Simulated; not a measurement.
## CsH: strain energy, fitted

CsH, Fm-3m, a = 6.433 Å. The program: PBE, PAW, 420 eV, Γ-centred 6×6×4 mesh on 4 atoms, Gaussian smearing 0.02 eV; no spin polarisation. Series: biaxial strain in the a-b plane, c and atoms relaxed; x is the strain in per cent. The axes a, b, c are those of the computed cell (4.549, 4.549, 6.433 Å), along [1 1 0], [-1 1 0], [0 0 1] of the cell named above. y is the free energy over the unstrained cell, V0 = 33.278 Å³/atom.

```
x (%) y (meV/atom)
 -6.0             ?
 -4.0          9.01
 -2.0          2.12
  0.0          0.00
  2.0          1.72
  4.0          6.53
  6.0         13.76
```

Fit y = c2 x² + c3 x³ to the other rows, turn c2 into a modulus, and predict the missing energy.

Least squares on the rows shown. y = 0.48892 x² − 0.018038 x³. In eV per unit strain² c2 is 4.889; M is the biaxial modulus (E = M V0 ε²): 4.889 × 160.2 / (33.278) = 24 GPa. The unstrained cell keeps some stress along the strain, worth a slope of -0.04 meV/atom per %, which the form leaves out. At x = -6.0 the fit asked for gives 21.50 meV/atom. The run gave 21.76 meV/atom, so the fit is 0.26 meV/atom too low, 1.2 % of the span of the series, against an rms of 0.08 meV/atom on the fitted rows. The row lies outside the fitted range. With a term in x⁴ added, a fit to the same known rows predicts 22.15 meV/atom, which misses by about as much or more on the other side: the known rows don't fix the higher terms.

Time and hardware: 14 of the runs behind this (inputs of 4 atoms) took 3.4 to 18 s of wall time each (median 9.2 s), on one thread (processor not recorded). Of these: PBE single point, 3.4 s; PBE cell relaxation (6 runs), 13 to 18 s each. The times give a sense of scale, and aren't a controlled comparison. The program was a development build.
